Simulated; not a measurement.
# SiC: a line through a two-coordinate scan

Aim: follow the energy of SiC (P6_3mc, No. 186; 12 atoms in the cell) along one coordinate, equal normal strain along x, y and z, with the other held at amplitude of mode 32 (840 cm⁻¹) = −0.014 Å.

The COD entry's cell or inner coordinates are ideal or old and differ from later refinements, so a difference from it is no clean test against experiment.

Computed with an electronic-structure code (DFT LDA, scalar-relativistic, plane waves, PAW, unless a step's input says otherwise).

6 further runs of the same task are left out: 6 set aside as unsound or not needed.

### Step 1. The starting structure

The structure is hexagonal, space group P6_3mc (No. 186). The conventional cell has a = 3.059 Å, b = 3.059 Å, c = 15.011 Å, α = 90.00°, β = 90.00°, γ = 120.00°. Around Si (site symmetry 3m) lie 4 C at 1.87 to 1.88 Å. Around C (site symmetry 3m) lie 4 Si at 1.87 to 1.88 Å.

Coordinates:

```
Si C
1.0
     3.05924    0.00000    0.00000
    -1.52962    2.64938    0.00000
     0.00000    0.00000   15.01087
Si C
6 6
Direct
  0.00000 0.00000 0.12504
  0.00000 0.00000 0.62504
  0.33333 0.66667 0.29182
  0.66667 0.33333 0.79182
  0.33333 0.66667 0.95831
  0.66667 0.33333 0.45831
  0.00000 0.00000 0.99969
  0.00000 0.00000 0.49969
  0.33333 0.66667 0.16683
  0.66667 0.33333 0.66683
  0.33333 0.66667 0.83332
  0.66667 0.33333 0.33332
```

It is the result of an earlier relaxation at this level (volume 10.14 Å³/atom; gap on the mesh: 1.98 eV).

### Step 2. Plan of the line

The energy is mapped over a normal mode and a strain (zone-centre modes of the cell shown) (x along [1 0 0], y along [1 2 0], z along [0 0 1] of the conventional cell).

- amplitude of mode 32 (840 cm⁻¹), largest displacement in the unstrained cell: 11 values from −0.072 to 0.072 Å
- equal normal strain along x, y and z: 7 values from −2.50 to 2.50 %

Nothing else is relaxed (the pattern is fixed in fractional coordinates). Energies count from the relaxed high-symmetry cell. Points are written as (first, second).

The modes come from a phonon run on the reference cell, made beforehand.

Displacement patterns for an amplitude of 1 (Å):

```tsv
atom	x1	y1	z1
Si1	0.000	0.000	-0.013
Si2	0.000	0.000	0.013
Si3	0.000	0.000	-0.013
Si4	0.000	0.000	0.013
Si5	0.000	0.000	-0.010
Si6	0.000	0.000	0.010
C7	0.000	0.000	1.000
C8	0.000	0.000	-1.000
C9	0.000	0.000	-0.931
C10	0.000	0.000	0.931
C11	0.000	0.000	-0.962
C12	0.000	0.000	0.962
```

### Step 3. Point (−0.014 Å, −2.50 %)

input.yaml

```yaml
crystal:
  lattice:
    - [2.9827636481, 0.0, 0.0]
    - [-1.4913818241, 2.5831490928, 0.0]
    - [0.0, 0.0, 14.6355963915]
  atoms:
    - { symbol: Si, position: [0.0, 0.0, 0.1250521374] }
    - { symbol: Si, position: [0.0, 0.0, 0.6250280386] }
    - { symbol: Si, position: [0.3333333333, 0.6666666667, 0.2918303092] }
    - { symbol: Si, position: [0.6666666667, 0.3333333333, 0.7918056514] }
    - { symbol: Si, position: [0.3333333333, 0.6666666667, 0.9583169375] }
    - { symbol: Si, position: [0.6666666667, 0.3333333333, 0.4582977551] }
    - { symbol: C, position: [0.0, 0.0, 0.998728088] }
    - { symbol: C, position: [0.0, 0.0, 0.5006466978] }
    - { symbol: C, position: [0.3333333333, 0.6666666667, 0.1677211193] }
    - { symbol: C, position: [0.6666666667, 0.3333333333, 0.6659350083] }
    - { symbol: C, position: [0.3333333333, 0.6666666667, 0.8342415629] }
    - { symbol: C, position: [0.6666666667, 0.3333333333, 0.3323966947] }
basis:
  ecutwfc: 520.0
kpoints:
  mp_grid: { grid: [12, 12, 2] }
hamiltonian:
  xc: lda
  pseudopotentials: { kind: paw, paw: { folder: soft_1 } }
scf:
  occupations: { method: gaussian, width: 0.05 }
output:
  forces: true
  stress: true
  eigenvalues: true
```

Run with:

```sh
> dft run input.yaml --threads 4 --pin off --max-ram 8192MiB --backend cpu --events-out ev --progress --plain --runs-dir out
```

The program printed, shortened:

```text
Warning: <dir> the record states the generating functional pbe (its physics header spells it `PBE`), which answers neither for hamiltonian.xc's functional nor for the lda family's — results may be inconsistent (PPs are generated against a specific XC)
[...]
Warning: RAYON_NUM_THREADS=4 ignored (pool sized by the plan → 4); use --threads N
[...]
Pseudopotentials: kind: paw
Pseudopotential: Si, paw, valence charge 4, recommended cutoff 420 eV (normal), <dir>
Pseudopotential: C, paw, valence charge 4, recommended cutoff 420 eV (normal), <dir>
Functional definition: SPW92
[...]
Crystal: 12 atoms, lattice volume = 112.766 Å³
Basis set: ecut = 520 eV, 3079 PW (Γ)
Bands: 36, of which v1, the nominal top of the filled ones, is band 24 counted from 1 (23 counted from 0)
Symmetry: 6 space group operations
Space group: P3m1 (ITA 156), of the structure as read, at distance tolerance 4.8e-5 Å
k-points: 38 of 288 (time reversal used)
[...]
SCF iter   1: F=—  HF=-5123.720447 eV  |F-HF|=—  |Δ(HF+E_count)|=         —  Δρ=1.58e-1  dr2=3.26e1  ethr=3.10e-3  ⟨swp⟩=7.6  Hψ=7645  notcnv=0  defer=30
[...]
SCF iter   8: F=-5112.710671 eV  HF=-5112.710671 eV  |F-HF|=1.17e-8  |Δ(HF+E_count)|=   4.02e-8  Δρ=8.51e-6  dr2=4.41e-8  ethr=2.08e-10  ⟨swp⟩=15.8  Hψ=7901  notcnv=0
[...]
SCF converged after 8 iterations
Free energy (F): -5112.710671 eV
[...]
E sigma→0 (E₀):  -5112.710671 eV
Fermi energy:    11.524292 eV
[...]
--- Forces (eV/Å), atoms counted from 1 ---
  atom   1  Si    -0.00000000     0.00000000    -0.06822827
  atom   2  Si     0.00000000     0.00000000     0.03664425
  atom   3  Si     0.00000000     0.00000000     0.03338906
  atom   4  Si     0.00000000    -0.00000000    -0.01001099
  atom   5  Si     0.00000000     0.00000000     0.04389418
  atom   6  Si    -0.00000000     0.00000000    -0.00824067
  atom   7  C     -0.00000000     0.00000000     0.52298050
  atom   8  C      0.00000000    -0.00000000    -0.51670445
[...]
--- Stress (GPa, compression-positive) ---
       20.351005       0.000000       0.000000
        0.000000      20.351005       0.000000
        0.000000       0.000000      20.221953
  P = ⅓ Tr σ = 20.3080 GPa (203.080 kbar)
--- Band table (eV; the first three rows and the last of 38) ---
[...]
```

It took 4.8 s on 4 threads of Arm Neoverse V1, shared host; peak memory 0.47 GiB.

On the map this point reads 0.55 eV.

### Step 4. Point (−0.014 Å, −1.67 %)

input.yaml: that of step 3 with these lines changed.

```diff
@@ -2,5 +2,5 @@
   lattice:
-    - [2.9827636481, 0.0, 0.0]
-    - [-1.4913818241, 2.5831490928, 0.0]
-    - [0.0, 0.0, 14.6355963915]
+    - [3.0081553797, 0.0, 0.0]
+    - [-1.5040776899, 2.6051389773, 0.0]
+    - [0.0, 0.0, 14.7601865966]
   atoms:
@@ -31 +31,5 @@
   eigenvalues: true
+  write_density: true
+  write_potential: true
+  elf: true
+  volumetric_format: npy
```

Run with:

```sh
> dft run input.yaml --threads 4 --pin off --max-ram 8192MiB --backend cpu --events-out ev --progress --plain --runs-dir out
```

The program printed, shortened:

```text
[...]
SCF converged after 8 iterations
Free energy (F): -5113.010218 eV
[...]
E sigma→0 (E₀):  -5113.010218 eV
Fermi energy:    11.187472 eV
[...]
--- Forces (eV/Å), atoms counted from 1 ---
  atom   1  Si     0.00000000     0.00000000    -0.04575000
  atom   2  Si     0.00000000     0.00000000     0.03164281
  atom   3  Si     0.00000000     0.00000000     0.01937026
  atom   4  Si     0.00000000     0.00000000     0.00073024
  atom   5  Si     0.00000000    -0.00000000     0.02707801
  atom   6  Si     0.00000000     0.00000000     0.00063969
  atom   7  C      0.00000000     0.00000000     0.49434270
  atom   8  C      0.00000000    -0.00000000    -0.49618156
[...]
--- Stress (GPa, compression-positive) ---
       12.902872       0.000000       0.000000
        0.000000      12.902872       0.000000
        0.000000       0.000000      12.845596
  P = ⅓ Tr σ = 12.8838 GPa (128.838 kbar)
--- Band table (eV; the first three rows and the last of 38) ---
[...]
```

It took 6.8 s on 4 threads of Arm Neoverse V1, shared host; peak memory 0.49 GiB.

Density in a lattice plane of the grid's cell (edges 3.01 and 14.76 Å, at 0.000 of the third edge), which holds Si and C.

Ten even steps from ' ' (0.07 e/Å³) to '@' (1.51 e/Å³):
```
++--::..::--
      ..    
    ::==::  
    --++--  
      ..    
  ..........
  ::------::
......  ....
%%==..  ..==
@@@@--..--@@
==--::..::--
      ..    
    ::==::  
    --++--  
      ..    
  ..........
  ::------::
......  ....
##==..  ..==
@@@@--..--@@
```
Columns run along the first of these edges and rows up along the second, over one cell in 6 and 20 even steps from the bottom left corner. Atoms in the plane (fractional): Si at (0.00, 0.13), Si at (0.00, 0.63), C at (0.00, 1.00), C at (0.00, 0.50).

ELF in the same plane.

Ten even steps from '0' (0.01) to '9' (0.91):
```
787278
002520
017971
038983
012321
235553
258785
434343
984048
068386
786368
002520
016961
038983
012321
235553
258785
434343
983038
068386
```
Columns run along the first of these edges and rows up along the second, over one cell in 6 and 20 even steps from the bottom left corner. Atoms in the plane (fractional): Si at (0.00, 0.13), Si at (0.00, 0.63), C at (0.00, 1.00), C at (0.00, 0.50).

Both are smooth fields of the valence electrons: close to the nuclei they are not physical.

Outside the cores ELF peaks at 0.93 on the C–Si line, 0.9 Å from C.

On the map this point reads 0.25 eV.

### Step 5. A further run, with the input changed

input.yaml: that of step 4 with these lines changed.

```diff
@@ -21,3 +21,3 @@
 kpoints:
-  mp_grid: { grid: [12, 12, 2] }
+  mp-grid: { grid: [12, 12, 2] }
 hamiltonian:
@@ -27,9 +27,6 @@
   occupations: { method: gaussian, width: 0.05 }
+  max_iter: 50
 output:
   forces: true
+  eigenvalues: true
   stress: true
-  eigenvalues: true
-  write_density: true
-  write_potential: true
-  elf: true
-  volumetric_format: npy
```

Run with:

```sh
> dft run input.yaml --threads 4 --pin off --max-ram 8192MiB --backend cpu --events-out ev --progress --plain --runs-dir out
```

The program printed:

```text
Error: YAML parse error: error: line 22 column 3: unknown field `mp-grid`, expected one of mp_grid, list, band_path, initial_grid, further_shifts
  --> <input>:22:3
   |
20 |   ecutwfc: 520.0
21 | kpoints:
22 |   mp-grid: { grid: [12, 12, 2] }
   |   ^ unknown field `mp-grid`, expected one of mp_grid, list, band_path, initial_grid, further_shifts
23 | hamiltonian:
24 |   xc: lda
   |
```

Run time: 0.02 s. Hardware: 4 threads of Arm Neoverse V1, shared host; peak memory 0.021 GiB.

### Step 6. Why it ended so

The program refused the input before any cycle. It says: «line 22 column 3: unknown field `mp-grid`, expected one of mp_grid, list, band_path, initial_grid, further_shifts»

Look at the input: kpoints.mp-grid.grid is [12, 12, 2]. The parser met a name that isn't among its keywords: a slip in spelling.

Fix: spell the key as the program lists it.

### Step 7. Grid point (−0.014 Å, −0.83 %)

input.yaml: that of step 4 with these lines changed.

```diff
@@ -2,5 +2,5 @@
   lattice:
-    - [3.0081553797, 0.0, 0.0]
-    - [-1.5040776899, 2.6051389773, 0.0]
-    - [0.0, 0.0, 14.7601865966]
+    - [3.0338530357, 0.0, 0.0]
+    - [-1.5169265179, 2.6273938003, 0.0]
+    - [0.0, 0.0, 14.8862778886]
   atoms:
@@ -31,5 +31 @@
   eigenvalues: true
-  write_density: true
-  write_potential: true
-  elf: true
-  volumetric_format: npy
```

Run with:

```sh
> dft run input.yaml --threads 4 --pin off --max-ram 8192MiB --backend cpu --events-out ev --progress --plain --runs-dir out
```

The program printed, shortened:

```text
[...]
SCF converged after 8 iterations
Free energy (F): -5113.186023 eV
[...]
E sigma→0 (E₀):  -5113.186023 eV
Fermi energy:    10.855332 eV
[...]
--- Forces (eV/Å), atoms counted from 1 ---
  atom   1  Si     0.00000000     0.00000000    -0.02461046
  atom   2  Si     0.00000000    -0.00000000     0.02661468
  atom   3  Si    -0.00000000     0.00000000     0.00617431
  atom   4  Si    -0.00000000    -0.00000000     0.01101150
  atom   5  Si     0.00000000    -0.00000000     0.01142693
  atom   6  Si     0.00000000     0.00000000     0.00941877
  atom   7  C     -0.00000000     0.00000000     0.46671494
  atom   8  C      0.00000000    -0.00000000    -0.47618864
[...]
--- Stress (GPa, compression-positive) ---
        6.092122       0.000000      -0.000000
        0.000000       6.092122       0.000000
       -0.000000       0.000000       6.097129
  P = ⅓ Tr σ = 6.0938 GPa (60.938 kbar)
--- Band table (eV; the first three rows and the last of 38) ---
[...]
```

It took 5.1 s on 4 threads of Arm Neoverse V1, shared host; peak memory 0.48 GiB.

Energy on the map's scale: 0.07 eV.

[end of part 1 of 2]
